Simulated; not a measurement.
# Hf: response to strain

Aim: deform Hf (z strained by -4 % at fixed volume) and compute stress, forces and field gradients with LAPW, PAW and all-electron datasets made for the crystal.

Computed with an electronic-structure code (DFT PBE, scalar-relativistic, unless a step's input says otherwise).

5 further runs of the same task are left out: 4 that didn't finish, 1 set aside as unsound or not needed.

**Experimental background.**

The Raman-active E2g phonon at Γ lies at 85 cm⁻¹ at room temperature and atmospheric pressure, measured on a plate cut from a single crystal of 99.8% purity [1]. The source finds it close to the TO mode energy from neutron scattering [1].

For metallic hafnium, XPS with Al Kα radiation places the 4f7/2 level at 14.35 ± 0.05 eV, referenced to Ag 3d5/2 at 368.27 eV; the same paper quotes an earlier 14.31 eV [4]. A Hf(0001) substrate beneath a HfTe₅ film, measured with synchrotron light, gives 14.29 eV for 4f7/2 and 15.96 eV for 4f5/2 [3], a splitting of 1.67 eV. A calculation without spin-orbit coupling yields a single 4f level, to be compared with the weighted mean of this doublet, about 0.7 eV deeper than 4f7/2.

The superconducting transition temperature at atmospheric pressure is 0.128 K, quoted from earlier work [1]. In evaporated films on silicon, resistance appears on heating at 87 mK (60 nm) and 140 mK (97 nm) for a 99.95% source, and at 111 mK (100 nm) for a 99.9% source [2]. A 100 nm film on sapphire from the latter source gives 125 mK, and a 115 nm film on silicon has a critical temperature of 166.5 mK [2].

Two earlier X-ray diffraction experiments put the onset of the α to ω transition on compression at 45.8 GPa and, at room temperature, above 50.6 GPa [1]. Nonhydrostatic stress has been proposed as affecting the lower value [1]. Both show wide hysteresis [1], so neither onset is an equilibrium pressure.

The room-temperature resistivities, 6.7 × 10⁻⁷ Ω m for the 60 nm film and 6.9 × 10⁻⁷ Ω m for the 115 nm film [2], are doubtful as values for hafnium itself, being about twice the usual bulk figure. The normal-state resistivity of the thicker film at 20 mK is still about half its room-temperature value [2], a sign of strong defect or impurity scattering.

Sources

[1] "Phonon mode softening and elastic properties of hafnium under pressure" (2018, arXiv:1802.07531)
[2] "Investigation of Hafnium Thin Films for Design of TES Microcalorimeters" (2023, doi:10.3390/ma17010222)
[3] "Spontaneous Formation of a Superconductor-Topological Insulator-Normal Metal Layered Heterostructure" (2020, arXiv:2004.02742)
[4] "Hafnium silicide formation on Si(001)" (2002, arXiv:cond-mat/0202360)

The runs below aren't set against these values.

## 1. Starting point

The structure is hexagonal, space group P6_3/mmc (No. 194). Conventional cell: a = 3.205 Å, b = 3.205 Å, c = 5.064 Å, α = 90.00°, β = 90.00°, γ = 120.00°. Hf (site symmetry -6m2) is surrounded by 12 Hf at 3.14 to 3.21 Å.

Structure file:

```
CELL_PARAMETERS angstrom
3.20528 0.00000 0.00000
-1.60264 2.77585 0.00000
0.00000 0.00000 5.06446
ATOMIC_POSITIONS crystal
Hf 0.33333 0.66667 0.25000
Hf 0.66667 0.33333 0.75000
```

Atoms are numbered in the order of the input: Hf1, Hf2.

## 2. After the deformation

Space group P6_3/mmc before, P6_3/mmc after.

## 3. Full-potential LAPW

Input file input.yaml:

```yaml
crystal:
  lattice:
    - [3.27137468, 0.0, 0.0]
    - [-1.63568734, 2.8330935782, 0.0]
    - [0.0, 0.0, 4.8618862374]
  atoms:
    - { symbol: Hf, position: [0.3333333333, 0.6666666667, 0.25] }
    - { symbol: Hf, position: [0.6666666667, 0.3333333333, 0.75] }
kpoints:
  mp_grid: { grid: [14, 14, 8] }
scf:
  occupations: { method: fermi_dirac, width: 0.05 }
hamiltonian:
  xc: pbe
  pseudopotentials: { kind: all_electron, lapw: { basis_error: 0.00025 } }
output:
  forces: true
  stress: true
  eigenvalues: true
```

Run with:

```console
$ dft run input.yaml --threads 1 --pin off --max-ram 2048MiB --backend cpu --events-out ev --progress --plain --runs-dir out
```

Standard output (excerpt; [...] marks lines left out):

```text
LAPW: plane waves up to 8.245 Å⁻¹, error target 2.5e-4 eV per atom; small_component_spin mean_spin; Hf in spheres of 1.539 Å, 36 of its electrons in bands, Dirac shells []
[...]
Pseudopotentials: kind: all_electron
Pseudopotential: Hf, LAPW, valence charge 36, Koelling and Harmon's equation, gaussian nucleus
Functional definition: PBE
[...]
Crystal: 2 atoms, lattice volume = 45.060 Å³
Basis set: ecut = 258.98087414074877 eV, 439 PW (Γ), exchange–correlation at level 2
Bands: 44, of which v1, the nominal top of the filled ones, is band 36 counted from 1 (35 counted from 0)
Symmetry: 24 space group operations
Space group: P63/mmc (ITA 194), of the structure as read, at distance tolerance 3.6e-5 Å
k-points: 120 of 1568
[...]
SCF iter   1: F=—  HF=-820500.688240 eV  |F-HF|=—  |Δ(HF+E_count)|=         —  Δρ=2.46e-2  dr2=2.46e-1  ethr=3.41e-4  ⟨swp⟩=2.5  Hψ=32604  notcnv=0
[...]
the basis was enlarged: its passes take 1.1 MiB over the memory plan, 1 of 1 planned eigensolver slots
[...]
SCF iter   9: F=-820500.453194 eV  HF=-820500.453194 eV  |F-HF|=2.42e-8  |Δ(HF+E_count)|=   1.59e-7  Δρ=1.19e-5  dr2=7.84e-8  ethr=9.80e-10  ⟨swp⟩=2.0  Hψ=15786  notcnv=0
[...]
SCF converged after 9 iterations
Free energy (F): -820500.453194 eV
[...]
E sigma→0 (E₀):  -820500.447716 eV
Entropy (-TS):   -0.010956 eV (-5.478 meV/atom)
Fermi energy:    20.110401 eV
[...]
--- Forces (eV/Å), atoms counted from 1 ---
  atom   1  Hf    -0.00000000    -0.00000000    -0.00000000
  atom   2  Hf    -0.00000000     0.00000000     0.00000000
[...]
--- Stress (GPa, compression-positive) ---
       -2.202731      -0.000000       0.000000
       -0.000000      -2.202731       0.000000
        0.000000       0.000000       5.606001
  P = ⅓ Tr σ = 0.4002 GPa (4.002 kbar)
--- Band table (eV; the first three rows and the last of 120) ---
[...]
```

Run time: 60 s. Hardware: 1 thread, shared host.

Read from it: pressure 0.40 GPa; no gap.

## 4. PAW on the default files

input.yaml, as its differences from that of step 3:

```diff
@@ -14,3 +14,3 @@
   xc: pbe
-  pseudopotentials: { kind: all_electron, lapw: { basis_error: 0.00025 } }
+  pseudopotentials: { kind: paw }
 output:
@@ -19 +19,2 @@
   eigenvalues: true
+  efg: { contact_densities: true }
```

Run with:

```console
$ dft run input.yaml --threads 1 --pin off --max-ram 2048MiB --backend cpu --events-out ev --progress --plain --runs-dir out
```

Standard output (excerpt; [...] marks lines left out):

```text
Hf: output.efg is read without spin–orbit coupling, which moves field gradients at and beside such atoms by some per cent and up to a factor of two; PAW files take it under magnetization.noncollinear and magnetization.spin_orbit
[...]
Pseudopotentials: kind: paw
Pseudopotential: Hf, paw, valence charge 26, recommended cutoff 420 eV (normal)
[... 1 set-up line as earlier in the session ...]
[...]
Crystal: 2 atoms, lattice volume = 45.060 Å³
Basis set: ecut = 420 eV, 917 PW (Γ), exchange–correlation on 48×48×72 points (8 copies of the dense FFT grid, shifted against one another)
Bands: 32, of which v1, the nominal top of the filled ones, is band 26 counted from 1 (25 counted from 0)
[... 2 set-up lines as earlier in the session ...]
k-points: 120 of 1568
[...]
SCF converged after 6 iterations
Free energy (F): -31442.686331 eV
[...]
E sigma→0 (E₀):  -31442.680853 eV
Entropy (-TS):   -0.010956 eV (-5.478 meV/atom)
Fermi energy:    19.795314 eV
[...]
--- Forces (eV/Å), atoms counted from 1 ---
  atom   1  Hf     0.00000000    -0.00000000     0.00000000
  atom   2  Hf     0.00000000     0.00000000    -0.00000000
[...]
--- Stress (GPa, compression-positive) ---
       -2.216268       0.000000       0.000000
        0.000000      -2.216268      -0.000000
        0.000000      -0.000000       5.587122
  P = ⅓ Tr σ = 0.3849 GPa (3.849 kbar)
--- PAW observables at the nuclei: V_zz in 10²¹ V/m², potentials from the cell's mean, atoms counted from 1 ---
  atom   1  Hf V_zz =   +13.704681   η = 0.0000   by run symmetry: allowed
            electrostatic potential = -14183.325453 V   contact ρ = 7528687.062404 e/Å³
  atom   2  Hf V_zz =   +13.704681   η = 0.0000   by run symmetry: allowed
            electrostatic potential = -14183.325453 V   contact ρ = 7528687.062404 e/Å³
--- Band table (eV; the first three rows and the last of 120) ---
[...]
```

It took 8.8 s on 1 thread, shared host.

Read from it: pressure 0.38 GPa; no gap; Vzz Hf1 13.70 (η = 0.00) (10²¹ V/m²).

## 5. All-electron PAW on datasets made for the crystal

input.yaml, as its differences from that of step 4:

```diff
@@ -14,3 +14,3 @@
   xc: pbe
-  pseudopotentials: { kind: paw }
+  pseudopotentials: { kind: all_electron, datasets: crystal }
 output:
```

Run with:

```console
$ dft run input.yaml --threads 1 --pin off --max-ram 2048MiB --backend cpu --events-out ev --progress --plain --runs-dir out
```

Standard output (excerpt; [...] marks lines left out):

```text
[...]
band count auto-derived: 35 (N_el = 52.0; filled up to band 26; 32 by the electrons, moments and atoms)
Hf: output.efg is read without spin–orbit coupling, which moves field gradients at and beside such atoms by some per cent and up to a factor of two; PAW files take it under magnetization.noncollinear and magnetization.spin_orbit
[...]
[... 1 set-up line as earlier in the session ...]
Pseudopotential: Hf, paw, valence charge 26, recommended cutoff 400 eV (normal), Koelling and Harmon's equation, gaussian nucleus
[... 1 set-up line as earlier in the session ...]
[...]
Crystal: 2 atoms, lattice volume = 45.060 Å³
Basis set: ecut = 400 eV, 831 PW (Γ), exchange–correlation on 48×48×64 points (8 copies of the dense FFT grid, shifted against one another)
Bands: 35, of which v1, the nominal top of the filled ones, is band 26 counted from 1 (25 counted from 0)
[... 1 set-up line as earlier in the session ...]
[...]
Fermi energy:    20.110363 eV
[...]
  The terms above E_closure are by the made datasets' own strengths, without shells solved beside the bands.
--- Forces (eV/Å), atoms counted from 1 ---
  atom   1  Hf     0.00000000    -0.00000000    -0.00000000
  atom   2  Hf     0.00000000     0.00000000     0.00000000
[...]
--- Stress (GPa, compression-positive) ---
       -2.203935       0.000000       0.000000
        0.000000      -2.203935      -0.000000
        0.000000      -0.000000       5.605122
  P = ⅓ Tr σ = 0.3991 GPa (3.991 kbar)
--- PAW observables at the nuclei: V_zz in 10²¹ V/m², potentials from the cell's mean, atoms counted from 1 ---
  atom   1  Hf V_zz =   +13.521197   η = 0.0000   by run symmetry: allowed
            electrostatic potential = -14183.308414 V   contact ρ = 7525282.843672 e/Å³
  atom   2  Hf V_zz =   +13.521197   η = 0.0000   by run symmetry: allowed
            electrostatic potential = -14183.308414 V   contact ρ = 7525282.843672 e/Å³
--- Band table (eV; the first three rows and the last of 120) ---
[...]
```

Run time: 36 s. Hardware: 1 thread, shared host.

This run gives: pressure 0.40 GPa; no gap; Vzz Hf1 13.52 (η = 0.00) (10²¹ V/m²).

## 6. Side by side

Stress (GPa, compression positive):

| method | xx | yy | zz | yz | xz | xy |
| --- | --- | --- | --- | --- | --- | --- |
| LAPW | -2.20 | -2.20 | 5.61 | 0.00 | 0.00 | 0.00 |
| PAW | -2.22 | -2.22 | 5.59 | 0.00 | 0.00 | 0.00 |
| crystal datasets | -2.20 | -2.20 | 5.61 | 0.00 | 0.00 | 0.00 |

```
          method  pressure (GPa)  Vzz Hf1 (10²¹ V/m²)  SCF cycles, all passes   time
            LAPW            0.40                    –                       9   60 s
             PAW            0.38                13.70                       6  8.8 s
crystal datasets            0.40                13.52                      10   36 s
```

## 7. Outcome

```
                                 quantity                                           value
                                 pressure  LAPW 0.40, PAW 0.38, crystal datasets 0.40 GPa
largest shear or deviatoric stress (LAPW)                                        5.21 GPa
```

In words: The largest part of the stress beyond the pressure is 5.21 GPa in size, in the zz component; the atoms are carried along and not relaxed. No run of the undeformed cell stands beside it, so the pressure holds what the given cell had before the change. PAW: stress within 0.02 GPa of LAPW. Crystal datasets: stress within 0.01 GPa of LAPW. Spin-orbit coupling is left out, though the cell holds Hf; in elements this heavy it can shift bands and gaps by tenths of an eV.
